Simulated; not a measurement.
HgPd: moving Hg off its site

HgPd, P4/mmm, a = 3.030 Å, c = 3.692 Å (as given, not relaxed at this level: 0.0 GPa). The structure is a COD entry; whether it is the stable form wasn't checked. The program: PBEsol, PAW, 420 eV, Γ-centred 16×16×14 mesh on 2 atoms, Gaussian smearing 0.15 eV; no spin polarisation.

```xyz
2
Lattice="3.0300 0.0000 0.0000 0.0000 3.0300 0.0000 0.0000 0.0000 3.6920" Properties=species:S:1:pos:R:3 pbc="T T T"
Hg    0.0000    0.0000    0.0000
Pd    1.5150    1.5150    1.8460
```

Atom 1 (Hg) moves by x along the unit vector (0.000, 1.000, 0.000), with its periodic images; all else is held. y is the free energy of the cell over the start, F the force along the path summed over the moved atoms. Symmetry makes y even in x.

```
 x (Å) y (meV) F (eV/Å)
-0.200        ?         ?
-0.100     21.0      0.42
 0.000      0.0      0.00
 0.025      1.3     -0.10
 0.050      5.3     -0.21
 0.075     11.8     -0.31
 0.125     32.7     -0.52
 0.150     47.1     -0.63
 0.175     64.0     -0.73
```

**Question.** Fit y = c2 x² + c4 x⁴ to the energies of the other rows, give the force constant, and predict energy and force of the missing row.

**Answer.** Least squares on the rows shown. y = 2101 x² − 375.6 x⁴. The force constant is 2 c2 = 4.20 eV/Å² (for all images moving together, not for a lone atom). The force −dy/dx at the missing row is 0.83 eV/Å (computed 0.83). At x = -0.200 the fit asked for gives 83.4 meV. The run gave 83.4 meV, the same to the digits shown.

Spin–orbit coupling is left out, which can shift energies with elements as heavy as these.

Cost: 9 of the runs behind this (PBEsol single point; inputs of 2 atoms) took 14 to 65 s of wall time each (median 46 s), on one thread of Arm Neoverse V1. Launch command: `dft run input.yaml --threads 1 --pin off --max-ram 2560MiB --backend cpu --events-out ev --progress --plain --runs-dir out`. The hosts were shared, and the program was a development build.
